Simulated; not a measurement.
Crystal: BaF2.

```
Ba F
1.0
     4.45539    0.00000    0.00000
    -2.22770    3.85848    0.00000
     0.00000    0.00000    6.21667
Ba F
2 4
Direct
  0.66667 0.33333 0.75000
  0.33333 0.66667 0.25000
  0.33333 0.66667 0.75000
  0.66667 0.33333 0.25000
  0.00000 0.00000 0.00000
  0.00000 0.00000 0.50000
```

The cell comes from a database or a generator and needn't be the stable form of this composition.

Base run:

| Item | Value |
| --- | --- |
| Program | unnamed code |
| Functional | PBE0 |
| Potentials or basis | built-in PAW |
| Cutoff | 420 eV |
| Density cutoff | 1680 eV |
| k mesh | 6 × 6 × 4 |
| Occupations | fixed |
| Spin | no spin polarisation |

Its results: band gap on the k mesh 8.75 eV, direct.

Problem. The run is repeated on the same cell with these changes: functional from PBE0 to LDA; level from pbe0 to lda. What comes out?

Solution. Band gap on the k mesh 5.69 eV, direct.

Caveats: spin-orbit coupling is left out, which moves the levels of the heavy elements.

Not every run made on this cell is shown here.

Of two timed runs behind this (inputs of 6 atoms), the shorter took 1.9 s of wall time and the longer 63 s, on 2 threads of AMD EPYC 7R13 (Zen 3), plus one NVIDIA H100 GPU for one of the runs. The hosts were shared with other jobs. The program was a development build.
